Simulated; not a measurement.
Crystal: Bi2Pd (Urvantsevite).

```
CELL_PARAMETERS angstrom
-1.68100 1.68100 6.49150
1.68100 -1.68100 6.49150
1.68100 1.68100 -6.49150
ATOMIC_POSITIONS crystal
Bi 0.63700 0.63700 0.00000
Bi 0.36300 0.36300 0.00000
Pd 0.00000 0.00000 0.00000
```

```yaml
Program: an electronic-structure code
Task: relaxation of cell and atoms
Functional: PBE
Potentials_or_basis: built-in PAW
Cutoff: "420 eV (not typed: the program's choice for these potentials)"
k_mesh: 11 × 11 × 11
Occupations: fermi-dirac, width 0.05 eV
Spin: no spin polarisation
```

At the start: volume 24.46 Å³/atom.

Question: How do energy, volume and symmetry change on relaxing?

Answer: It ends after 6 steps and the volume is 25.49 Å³/atom (+4.2 %); space group I4/mmm (No. 139, to 0.05 Å).

The path:
```
step  energy change (eV)  largest force (eV/Å)  volume (Å³)
   1              0.0000                0.1058        73.37
   2             -0.0007                0.0903        79.98
   3             -0.0260                0.0020        76.88
   4             -0.0264                0.0059        76.45
   5             -0.0264                0.0026        76.48
   6             -0.0272                0.0027        76.48
```

Final structure:
```cif
data_structure
_symmetry_space_group_name_H-M 'P 1'
_symmetry_Int_Tables_number 1
_cell_length_a 6.9865
_cell_length_b 6.9865
_cell_length_c 6.9865
_cell_angle_alpha 151.701
_cell_angle_beta 151.701
_cell_angle_gamma 40.449
_cell_volume 76.48
loop_
_atom_site_label
_atom_site_type_symbol
_atom_site_fract_x
_atom_site_fract_y
_atom_site_fract_z
_atom_site_occupancy
Bi1 Bi 0.63551 0.63551 0.00000 1
Bi2 Bi 0.36449 0.36449 0.00000 1
Pd1 Pd 0.00000 0.00000 0.00000 1
```

Caveat: the plane-wave basis is chosen anew once the cell has moved, so the energies of steps on either side of that aren't comparable.

The PBE cell relaxation behind this (3 atoms in its input) took 23 s (wall time) on 2 threads of Intel Xeon Platinum 8375C (Ice Lake), with a peak memory of 0.57 GiB. The command was `dft run input.yaml --threads 2 --pin off --max-ram 5632MiB --backend cpu --events-out ev --progress --plain --runs-dir out`. The host was shared with other jobs. The program was a development build.
